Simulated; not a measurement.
# Is this structure of NbN stable?

Atoms and cell were relaxed at zero pressure (6.9 % in volume from the start). The relaxed cell:

```
CELL_PARAMETERS angstrom
1.48076 2.56475 0.00000
-1.48076 2.56475 0.00000
0.00000 0.00000 2.88188
ATOMIC_POSITIONS crystal
Nb 0.33333 0.33333 0.50000
N 0.00000 0.00000 0.00000
```

Space group P-6m2 (No. 187); conventional cell a = 2.962 Å, b = 2.962 Å, c = 2.882 Å, α = 90.00°, β = 90.00°, γ = 120.00°.

All energies were calculated with an electronic-structure code (PBE; 420 eV; 12×12×11 Γ-centred mesh; fermi-dirac occupations of width 0.100 eV). Spin: none; no U, no spin-orbit coupling.

Problem. Where does it lie against the elements?

Solution. -1.133 eV an atom at 0 K against the elements' lowest computed crystals and the free molecules of gases, with no empirical correction.

Problem. Is it stable against splitting into other phases?

Solution. Among the phases that we computed and relaxed alike, the lowest mixture with other formulas is 21 % Nb2N + 79 % Nb5N6 (shares of atoms). The cell lies 71 meV an atom below it, so this formula doesn't split. No lower structure of the same formula is in the table beyond the error of 20 meV, so it is stable at this level.

The start was: a database entry at a slightly scaled volume.

Caveats: differences under 20 meV an atom lie within the error of meshes and cutoff; no moments were allowed, so a magnetic state may lie lower; the relaxation keeps the start's symmetry, so a distorted cell may lie lower; a metal without spin among anions, where moments or a distortion may lower the energy.

Time and hardware: the run behind this (2 atoms in its input) took 17 s on 2 threads of Arm Neoverse V2. The command was `dft run input.yaml --threads 2 --pin off --max-ram 3584MiB --backend cpu --events-out ev --progress --plain --runs-dir out`. The host was shared, so the time is rough. The program was a development build.
